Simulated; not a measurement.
**ScF3: what symmetry allows forces and stress to be**

```xyz
4
Lattice="2.6878 1.5518 2.3594 -2.6878 1.5518 2.3594 0.0000 -3.1036 2.3594" Properties=species:S:1:pos:R:3 pbc="T T T"
Sc    0.0000    0.0000    0.0021
F     0.5852   -1.0210    3.5384
F     0.5916    1.0174    3.5384
F    -1.1769    0.0037    3.5384
```

All numbers below come from an electronic-structure code, DFT PBE, scalar-relativistic, plane waves, PAW.

Settings: cutoff 420 eV, Γ-centred mesh 9×9×9 on the computed 4-atom cell, Gaussian smearing of 0.02 eV; no spin polarisation.

This distorted cell has space group R3, with 3 operations.

Without a calculation: in which directions can each atom feel a force?

A force must be left unchanged by every operation that keeps its atom in place, so it lies in the space that those operations leave fixed. Atoms that the group maps onto each other feel forces of one size.
```
atom site symmetry operations at the site equivalent to atom allowed force (Cartesian)
 Sc1             3.                       3                   1   along (0.00, 0.00, 1.00)
  F2              1                       1                   2              any direction
  F3              1                       1                   2              any direction
  F4              1                       1                   2              any direction
```

That leaves 4 independent force components of 12, tied by 1 condition that the forces sum to zero, so 3 remain. A relaxation in this cell that keeps the symmetry moves the atoms in these directions alone.

And the stress tensor?

It must be invariant under the point group, which leaves 2 independent components: yz, xz, xy vanish; xx = yy.

Do the computed values obey this?

Yes. Forces (eV/Å):
```
Sc1  0.000  0.000  0.036
F2   2.951 -5.175 -0.012
F3   3.006  5.143 -0.012
F4  -5.957  0.032 -0.012
```

Stress (GPa, compression positive, xx yy zz yz xz xy): -13.72 -13.72 -6.83 0.00 0.00 0.00. The program imposes the same operations on density, forces and stress, so this confirms the analysis and is no independent test of the calculation.

The PBE single point behind this (4 atoms in its input) took 12 s (wall time) on one thread (processor not recorded). The command was `dft run input.yaml --threads 1 --pin off --max-ram 1331MiB --backend cpu --events-out ev --progress --plain --runs-dir out`. The program was a development build.
